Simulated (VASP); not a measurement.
Input of a VASP 6.6.1 run:

File INCAR:

```
  ALGO = Fast
  EDIFF = 1E-7
  ENCUT = 520
  GGA = PS
  ISIF = 2
  ISMEAR = -1
  LASPH = True
  LCHARG = False
  LEFG = True
  LREAL = False
  LWAVE = False
  NELM = 60
  PREC = Accurate
  SIGMA = 0.02
```

File KPOINTS:

```
k-points
0
Gamma
  3 3 3
```

Contents of POSCAR:

```
SbI3
1.0
    3.7400000000      2.1592900068      6.9666666667
   -3.7400000000      2.1592900068      6.9666666667
    0.0000000000     -4.3185800135      6.9666666667
Sb I
2 6
Direct
    0.1820000000      0.1820000000      0.1820000000
    0.8180000000      0.8180000000      0.8180000000
    0.4220000000      0.0785000000      0.7410000000
    0.7410000000      0.4220000000      0.0785000000
    0.0785000000      0.7410000000      0.4220000000
    0.5780000000      0.9215000000      0.2590000000
    0.2590000000      0.5780000000      0.9215000000
    0.9215000000      0.2590000000      0.5780000000
```

Potentials or basis: VASP PAW PBE potentials, release 64 (Sb, I).

Launch:

```sh
$ cat potpaw_PBE.64/Sb/POTCAR potpaw_PBE.64/I/POTCAR > POTCAR
$ mpirun -np 1 vasp_std > vasp.out
```

Estimate the band gap on the k mesh.

2.03 eV, direct.

Estimate the pressure.

-0.5 GPa.

What does it give for the largest force?

0.340 eV/Å.

Electric field gradients, principal values (V/Å²):
| atom | Vxx | Vyy | Vzz |
| --- | --- | --- | --- |
| 1 Sb | 14.950 | 14.950 | -29.900 |
| 2 Sb | 14.950 | 14.950 | -29.900 |
| 3 I | -48.820 | -420.938 | 469.758 |
| 4 I | -48.820 | -420.938 | 469.758 |
| 5 I | -48.820 | -420.938 | 469.758 |
| 6 I | -48.820 | -420.938 | 469.758 |
| 7 I | -48.820 | -420.938 | 469.758 |
| 8 I | -48.820 | -420.938 | 469.758 |

Caveat: the PAW data sets were made with another functional, which shifts forces and pressure a little; spin-orbit coupling is left out, which moves the levels of the heavy elements; an odd mesh through Γ misses points on the zone boundary, where band edges often lie.

The VASP run behind this (8 atoms in its input) took 2.2 min (wall time) on one MPI rank of AMD EPYC 9R45 (Zen 5). The host was shared, so the time is rough.
